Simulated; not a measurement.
Input and command of a plane-wave DFT calculation:

```yaml
crystal:
  lattice:
    - [4.5285988553, 0.0, 0.0]
    - [-2.2642994276, 3.9218816522, 0.0]
    - [0.0, 0.0, 4.8991]
  atoms:
    - { symbol: Ba, position: [0.0, 0.0, 0.0] }
    - { symbol: Ga, position: [0.3333333333, 0.6666666667, 0.4322791533] }
    - { symbol: Ga, position: [0.6666666667, 0.3333333333, 0.4962791533] }
    - { symbol: H, position: [0.3333333333, 0.6666666667, 0.1232] }
    - { symbol: H, position: [0.6666666667, 0.3333333333, 0.8768] }
basis:
  ecutwfc: 500
kpoints:
  mp_grid: { grid: [12, 12, 10] }
hamiltonian:
  xc: r2scan
scf:
  occupations: { method: gaussian, width: 0.15 }
output:
  forces: true
  stress: true
  eigenvalues: true
```

```bash
dft run input.yaml --threads 1 --pin off --max-ram 2560MiB --backend cpu --events-out ev --progress --plain --runs-dir out
```

Processor: Arm Neoverse V1, 1 thread, on a host shared with other jobs.

Question: Estimate time, memory and problem size.

Answer: About 92 s on 1 thread of Arm Neoverse V1, with other jobs on the host, peak memory 0.72 GiB. It solves 24 bands at 162 k points (the mesh reduced by symmetry) with about 2207 plane waves, in 9 SCF iterations.
